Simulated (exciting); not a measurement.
# TiRh (P4/mmm) in exciting: equation of state

Aim: energy against volume of TiRh in PBEsol, for its equilibrium volume and stiffness.

Program: exciting sodium. These are calculated values, not measurements. Logs are shortened: lines on timing, memory, paths and dates and some standing lists are left out, and cuts for length are marked.

**1. The structure**

The structure is tetragonal, space group P4/mmm (No. 123). The conventional cell has a = 2.988 Å, b = 2.988 Å, c = 3.350 Å, α = 90.00°, β = 90.00°, γ = 90.00°. Rh (site symmetry 4/mmm) has 8 Ti at 2.70 Å and 4 Rh at 2.99 Å as nearest neighbours. Ti (site symmetry 4/mmm) has 8 Rh at 2.70 Å and 4 Ti at 2.99 Å as nearest neighbours.

**2. Equation of state, PBEsol, 14.06 Å³/atom (volume scaled by 0.94)**

Input file input.xml:

```xml
<input>
  <title>TiRh</title>
  <structure speciespath="./" tshift="false">
    <crystal scale="1">
      <basevect>5.531234589270 0.000000000000 0.000000000000</basevect>
      <basevect>0.000000000000 5.531234589270 0.000000000000</basevect>
      <basevect>0.000000000000 0.000000000000 6.201350694222</basevect>
    </crystal>
    <species speciesfile="Rh.xml" rmt="2.3">
      <atom coord="0.000000000000 0.000000000000 0.000000000000"/>
    </species>
    <species speciesfile="Ti.xml" rmt="2">
      <atom coord="0.500000000000 0.500000000000 0.500000000000"/>
    </species>
  </structure>
  <groundstate do="fromscratch" ngridk="9 9 8" rgkmax="9" gmaxvr="14" lmaxapw="10" lmaxmat="10" lmaxvr="8" xctype="GGA_PBE_SOL" stype="Fermi Dirac" swidth="0.00183747" nempty="18" ValenceRelativity="iora*" epsengy="1e-05" epspot="1e-05" maxscl="60" outputlevel="normal"/>
</input>
```

Potentials or basis: all-electron LAPW+lo, shipped species files, valence relativity iora*.

The run is started by

```
$ OMP_NUM_THREADS=1 exciting_smp
```

INFO.OUT:

```text
================================================================================
EXCITING SODIUM started
[... 10 lines left out ...]

 Lattice vectors (cartesian) :
      5.5312345893      0.0000000000      0.0000000000
      0.0000000000      5.5312345893      0.0000000000
      0.0000000000      0.0000000000      6.2013506942

 Reciprocal lattice vectors (cartesian) :
      1.1359462713      0.0000000000      0.0000000000
      0.0000000000      1.1359462713      0.0000000000
      0.0000000000      0.0000000000      1.0131962563

 Unit cell volume                           :     189.7275715957
 Brillouin zone volume                      :       1.3074020363

 Species :    1 (Rh)
     parameters loaded from                 :    Rh.xml
     name                                   :    rhodium
     nuclear charge                         :     -45.00000000
     electronic charge                      :      45.00000000
     atomic mass                            :  187585.25100000
     muffin-tin radius                      :       2.30000000
     # of radial points in muffin-tin       :     400

     atomic positions (lattice) :
       1 :   0.00000000  0.00000000  0.00000000

 Species :    2 (Ti)
     parameters loaded from                 :    Ti.xml
     name                                   :    titanium
     nuclear charge                         :     -22.00000000
     electronic charge                      :      22.00000000
     atomic mass                            :   87256.20311000
     muffin-tin radius                      :       2.00000000
     # of radial points in muffin-tin       :     350

     atomic positions (lattice) :
       1 :   0.50000000  0.50000000  0.50000000

 Total number of atoms per unit cell        :       2

 Spin treatment                             :    spin-unpolarised

 Number of Bravais lattice symmetries       :      16
 Number of crystal symmetries               :      16

 k-point grid                               :       9    9    8
 Total number of k-points                   :      75
 k-point set is reduced with crystal symmetries

 R^MT_min * |G+k|_max (rgkmax)              :       9.00000000
 Species with R^MT_min                      :       2 (Ti)
 Maximum |G+k| for APW functions            :       4.50000000
 Maximum |G| for potential and density      :      14.00000000

 G-vector grid sizes                        :      25    25    30
 Total number of G-vectors                  :    8803

 Maximum angular momentum used for
     APW functions                          :      10
     computing H and O matrix elements      :      10
     potential and density                  :       8
     inner part of muffin-tin               :       2

 Total nuclear charge                       :     -67.00000000
 Total electronic charge                    :      67.00000000
 Total core charge                          :      38.00000000
 Total valence charge                       :      29.00000000

 Number of empty states                     :      18
 Total number of valence states             :      33

 Maximum Hamiltonian size                   :     336
 Maximum number of plane-waves              :     310
 Total number of local-orbitals             :      26

 Exchange-correlation type                  :      22
[... 23 lines left out ...]
+ SCF iteration number :    1                                                  +
++++++++++++++++++++++++++++++++++++++++++++++++++++++++++++++++++++++++++++++++
 Total energy                               :     -5615.75336566
 _______________________________________________________________
 Fermi energy                               :         0.48245137
 Kinetic energy                             :      5857.47686088
 Coulomb energy                             :    -11295.96837655
 Exchange energy                            :      -173.44262961
 Correlation energy                         :        -3.81922037

 DOS at Fermi energy (states/Ha/cell)       :        76.11045611

 Electron charges :
     core                                   :        38.00000000
     core leakage                           :         0.00000026
     valence                                :        29.00000000
     interstitial                           :         4.68073693
     charge in muffin-tin spheres :
                  atom     1    Rh          :        42.60722551
                  atom     2    Ti          :        19.71203756
     total charge in muffin-tins            :        62.31926307
     total charge                           :        67.00000000

++++++++++++++++++++++++++++++++++++++++++++++++++++++++++++++++++++++++++++++++
+ SCF iteration number :    2                                                  +
++++++++++++++++++++++++++++++++++++++++++++++++++++++++++++++++++++++++++++++++
 Total energy                               :     -5642.61769285
 _______________________________________________________________
 Fermi energy                               :         0.47333656
 Kinetic energy                             :      5840.99812303
 Coulomb energy                             :    -11305.67300998
 Exchange energy                            :      -174.12012008
 Correlation energy                         :        -3.82268582

 DOS at Fermi energy (states/Ha/cell)       :        47.53123182

 Electron charges :
     core                                   :        38.00000000
     core leakage                           :         0.00000024
     valence                                :        29.00000000
     interstitial                           :         4.12275016
     charge in muffin-tin spheres :
                  atom     1    Rh          :        43.82111622
                  atom     2    Ti          :        19.05613362
     total charge in muffin-tins            :        62.87724984
     total charge                           :        67.00000000

 RMS change in effective potential (target) :  0.142708      ( 0.100000E-04)
 Absolute change in total energy   (target) :   26.8643      ( 0.100000E-04)
 Charge distance                   (target) :  0.365222E-01  ( 0.100000E-04)

++++++++++++++++++++++++++++++++++++++++++++++++++++++++++++++++++++++++++++++++
+ SCF iteration number :    3                                                  +
++++++++++++++++++++++++++++++++++++++++++++++++++++++++++++++++++++++++++++++++
 Total energy                               :     -5632.64708911
 _______________________________________________________________
 Fermi energy                               :         0.46731404
 Kinetic energy                             :      5847.73940835
 Coulomb energy                             :    -11302.65041604
 Exchange energy                            :      -173.91531188
 Correlation energy                         :        -3.82076953

 DOS at Fermi energy (states/Ha/cell)       :        64.60422938

 Electron charges :
     core                                   :        38.00000000
     core leakage                           :         0.00000025
     valence                                :        29.00000000
     interstitial                           :         4.28367071
     charge in muffin-tin spheres :
                  atom     1    Rh          :        43.20173331
                  atom     2    Ti          :        19.51459598
     total charge in muffin-tins            :        62.71632929
     total charge                           :        67.00000000
[... 296 lines left out ...]
 DOS at Fermi energy (states/Ha/cell)       :        65.19952563

 Electron charges :
     core                                   :        38.00000000
     core leakage                           :         0.00000025
     valence                                :        29.00000000
     interstitial                           :         4.17242977
     charge in muffin-tin spheres :
                  atom     1    Rh          :        43.30350649
                  atom     2    Ti          :        19.52406374
     total charge in muffin-tins            :        62.82757023
     total charge                           :        67.00000000

 RMS change in effective potential (target) :  0.362221E-07  ( 0.100000E-04)
 Absolute change in total energy   (target) :  0.326802E-05  ( 0.100000E-04)
 Charge distance                   (target) :  0.181330E-07  ( 0.100000E-04)

++++++++++++++++++++++++++++++++++++++++++++++++++++++++++++++++++++++++++++++++
+ SCF iteration number :   15                                                  +
++++++++++++++++++++++++++++++++++++++++++++++++++++++++++++++++++++++++++++++++
 Total energy                               :     -5635.83790532
 _______________________________________________________________
 Fermi energy                               :         0.46580325
 Kinetic energy                             :      5845.83446578
 Coulomb energy                             :    -11303.81690260
 Exchange energy                            :      -174.03442290
 Correlation energy                         :        -3.82104560

 DOS at Fermi energy (states/Ha/cell)       :        65.19953438

 Electron charges :
     core                                   :        38.00000000
     core leakage                           :         0.00000025
     valence                                :        29.00000000
     interstitial                           :         4.17242988
     charge in muffin-tin spheres :
                  atom     1    Rh          :        43.30350634
                  atom     2    Ti          :        19.52406378
     total charge in muffin-tins            :        62.82757012
     total charge                           :        67.00000000

 RMS change in effective potential (target) :  0.317835E-08  ( 0.100000E-04)
 Absolute change in total energy   (target) :  0.429293E-05  ( 0.100000E-04)
 Charge distance                   (target) :  0.541943E-08  ( 0.100000E-04)

++++++++++++++++++++++++++++++++++++++++++++++++++++++++++++++++++++++++++++++++
| Convergency criteria checked for the last 2 iterations                       +
| Convergence targets achieved. Performing final SCF iteration                 +
++++++++++++++++++++++++++++++++++++++++++++++++++++++++++++++++++++++++++++++++
 Total energy                               :     -5635.83790562
 _______________________________________________________________
 Fermi energy                               :         0.46580325
 Kinetic energy                             :      5845.83446584
 Coulomb energy                             :    -11303.81690293
 Exchange energy                            :      -174.03442292
 Correlation energy                         :        -3.82104560

 DOS at Fermi energy (states/Ha/cell)       :        65.19953437

 Electron charges :
     core                                   :        38.00000000
     core leakage                           :         0.00000025
     valence                                :        29.00000000
     interstitial                           :         4.17242987
     charge in muffin-tin spheres :
                  atom     1    Rh          :        43.30350631
                  atom     2    Ti          :        19.52406382
     total charge in muffin-tins            :        62.82757013
     total charge                           :        67.00000000

++++++++++++++++++++++++++++++++++++++++++++++++++++++++++++++++++++++++++++++++
[... 12 lines left out ...]
| EXCITING SODIUM stopped                                                      =
================================================================================
```

Wall time 2.7 min (1 thread of Arm Neoverse V2, shared host); peak memory 0.12 GiB.

Results:

```yaml
Free_energy: -153358.9818 eV
Band_gap_on_the_k_mesh: none (metal or under the smearing width)
All_electrons_inside_the_program's_atomic_spheres: Rh 43.30; Ti 19.52 (radii Rh 2.3, Ti 2.0 bohr)
```

Caveat: the log's total energy holds no entropy term; the free energy is that total less TS from the occupations.

**3. Equation of state, PBEsol, 14.36 Å³/atom (volume scaled by 0.96)**

Changes to input.xml since step 2:

```diff
@@ -4,5 +4,5 @@
     <crystal scale="1">
-      <basevect>5.531234589270 0.000000000000 0.000000000000</basevect>
-      <basevect>0.000000000000 5.531234589270 0.000000000000</basevect>
-      <basevect>0.000000000000 0.000000000000 6.201350694222</basevect>
+      <basevect>5.570188228949 0.000000000000 0.000000000000</basevect>
+      <basevect>0.000000000000 5.570188228949 0.000000000000</basevect>
+      <basevect>0.000000000000 0.000000000000 6.245023616873</basevect>
     </crystal>
```

Potentials or basis: all-electron LAPW+lo, shipped species files, valence relativity iora*.

The run is started by

```
$ OMP_NUM_THREADS=1 exciting_smp
```

It took 3.3 min on 1 thread of Arm Neoverse V2, shared host; peak memory 0.12 GiB.

Results (log left out):

| Property | Result |
| --- | --- |
| Free energy | -153358.9966 eV |
| Band gap on the k mesh | none (metal or under the smearing width) |
| All electrons inside the program's atomic spheres | Rh 43.28; Ti 19.50 (radii Rh 2.3, Ti 2.0 bohr) |

Caveat: the log's total energy holds no entropy term; the free energy is that total less TS from the occupations.

**4. Equation of state, PBEsol, 14.66 Å³/atom (volume scaled by 0.98)**

Changes to input.xml since step 3:

```diff
@@ -4,5 +4,5 @@
     <crystal scale="1">
-      <basevect>5.570188228949 0.000000000000 0.000000000000</basevect>
-      <basevect>0.000000000000 5.570188228949 0.000000000000</basevect>
-      <basevect>0.000000000000 0.000000000000 6.245023616873</basevect>
+      <basevect>5.608604534264 0.000000000000 0.000000000000</basevect>
+      <basevect>0.000000000000 5.608604534264 0.000000000000</basevect>
+      <basevect>0.000000000000 0.000000000000 6.288094106362</basevect>
     </crystal>
```

The run is started by

```
$ OMP_NUM_THREADS=1 exciting_smp
```

It took 2.7 min on 1 thread of Arm Neoverse V2, shared host; peak memory 0.12 GiB.

It converged, with:

- Free energy: -153358.9944 eV
- Band gap on the k mesh: none (metal or under the smearing width)
- All electrons inside the program's atomic spheres: Rh 43.25; Ti 19.49 (radii Rh 2.3, Ti 2.0 bohr)

Caveat: the log's total energy holds no entropy term; the free energy is that total less TS from the occupations.

**5. Equation of state, PBEsol, 14.95 Å³/atom**

Changes to input.xml since step 4:

```diff
@@ -4,5 +4,5 @@
     <crystal scale="1">
-      <basevect>5.608604534264 0.000000000000 0.000000000000</basevect>
-      <basevect>0.000000000000 5.608604534264 0.000000000000</basevect>
-      <basevect>0.000000000000 0.000000000000 6.288094106362</basevect>
+      <basevect>5.646501660382 0.000000000000 0.000000000000</basevect>
+      <basevect>0.000000000000 5.646501660382 0.000000000000</basevect>
+      <basevect>0.000000000000 0.000000000000 6.330582517496</basevect>
     </crystal>
```

The run is started by

```
$ OMP_NUM_THREADS=1 exciting_smp
```

It took 3.2 min on 1 thread of Arm Neoverse V2, shared host; peak memory 0.13 GiB.

Results (log left out):

```
Free energy                                       : -153358.9768 eV
Band gap on the k mesh                            : none (metal or under the smearing width)
All electrons inside the program's atomic spheres : Rh 43.23; Ti 19.47 (radii Rh 2.3, Ti 2.0 bohr)
```

Caveat: the log's total energy holds no entropy term; the free energy is that total less TS from the occupations.

**6. Equation of state, PBEsol, 15.25 Å³/atom (volume scaled by 1.02)**

Changes to input.xml since step 5:

```diff
@@ -4,5 +4,5 @@
     <crystal scale="1">
-      <basevect>5.646501660382 0.000000000000 0.000000000000</basevect>
-      <basevect>0.000000000000 5.646501660382 0.000000000000</basevect>
-      <basevect>0.000000000000 0.000000000000 6.330582517496</basevect>
+      <basevect>5.683896800974 0.000000000000 0.000000000000</basevect>
+      <basevect>0.000000000000 5.683896800974 0.000000000000</basevect>
+      <basevect>0.000000000000 0.000000000000 6.372508126806</basevect>
     </crystal>
```

Potentials or basis: all-electron LAPW+lo, shipped species files, valence relativity iora*.

The run is started by

```
$ OMP_NUM_THREADS=1 exciting_smp
```

It took 3.5 min on 1 thread of Arm Neoverse V2, shared host; peak memory 0.13 GiB.

Results (log left out):

```
Free energy                                       : -153358.9462 eV
Band gap on the k mesh                            : none (metal or under the smearing width)
All electrons inside the program's atomic spheres : Rh 43.21; Ti 19.46 (radii Rh 2.3, Ti 2.0 bohr)
```

Caveat: the log's total energy holds no entropy term; the free energy is that total less TS from the occupations.

**7. Equation of state, PBEsol, 15.55 Å³/atom (volume scaled by 1.04)**

Changes to input.xml since step 6:

```diff
@@ -4,5 +4,5 @@
     <crystal scale="1">
-      <basevect>5.683896800974 0.000000000000 0.000000000000</basevect>
-      <basevect>0.000000000000 5.683896800974 0.000000000000</basevect>
-      <basevect>0.000000000000 0.000000000000 6.372508126806</basevect>
+      <basevect>5.720806255874 0.000000000000 0.000000000000</basevect>
+      <basevect>0.000000000000 5.720806255874 0.000000000000</basevect>
+      <basevect>0.000000000000 0.000000000000 6.413889209266</basevect>
     </crystal>
```

The run is started by

```
$ OMP_NUM_THREADS=1 exciting_smp
```

Run time: 3.6 min. Hardware: 1 thread of Arm Neoverse V2, shared host; peak memory 0.13 GiB.

It converged, with:

- Free energy: -153358.9031 eV
- Band gap on the k mesh: none (metal or under the smearing width)
- All electrons inside the program's atomic spheres: Rh 43.19; Ti 19.44 (radii Rh 2.3, Ti 2.0 bohr)

Caveat: the log's total energy holds no entropy term; the free energy is that total less TS from the occupations.

**8. Equation of state, PBEsol, 15.85 Å³/atom (volume scaled by 1.06)**

Changes to input.xml since step 7:

```diff
@@ -4,5 +4,5 @@
     <crystal scale="1">
-      <basevect>5.720806255874 0.000000000000 0.000000000000</basevect>
-      <basevect>0.000000000000 5.720806255874 0.000000000000</basevect>
-      <basevect>0.000000000000 0.000000000000 6.413889209266</basevect>
+      <basevect>5.757245494758 0.000000000000 0.000000000000</basevect>
+      <basevect>0.000000000000 5.757245494758 0.000000000000</basevect>
+      <basevect>0.000000000000 0.000000000000 6.454743108214</basevect>
     </crystal>
```

The run is started by

```
$ OMP_NUM_THREADS=1 exciting_smp
```

It took 3.5 min on 1 thread of Arm Neoverse V2, shared host; peak memory 0.13 GiB.

It converged, with:

| Property | Result |
| --- | --- |
| Free energy | -153358.8495 eV |
| Band gap on the k mesh | none (metal or under the smearing width) |
| All electrons inside the program's atomic spheres | Rh 43.17; Ti 19.43 (radii Rh 2.3, Ti 2.0 bohr) |

Caveat: the log's total energy holds no entropy term; the free energy is that total less TS from the occupations.

**9. Equation of state, PBEsol**

Potentials or basis: all-electron LAPW+lo, shipped species files, valence relativity iora*.

No new run: the results of the series are fitted here.

What came out:

* Equilibrium volume: 14.46 Å³/atom
* Bulk modulus at fixed shape and positions: 211 GPa
* Pressure derivative of the bulk modulus: 4.6

Energy against volume, from the lowest point:
| volume (Å³/atom) | energy (meV/atom) |
| --- | --- |
| 14.057 | 7.41 |
| 14.356 | 0.00 |
| 14.656 | 1.07 |
| 14.955 | 9.88 |
| 15.254 | 25.17 |
| 15.553 | 46.74 |
| 15.852 | 73.53 |

Caveat: the cell was scaled at fixed shape and fractional positions, which overstates the stiffness of a crystal with free parameters, most of all of layers and chains.
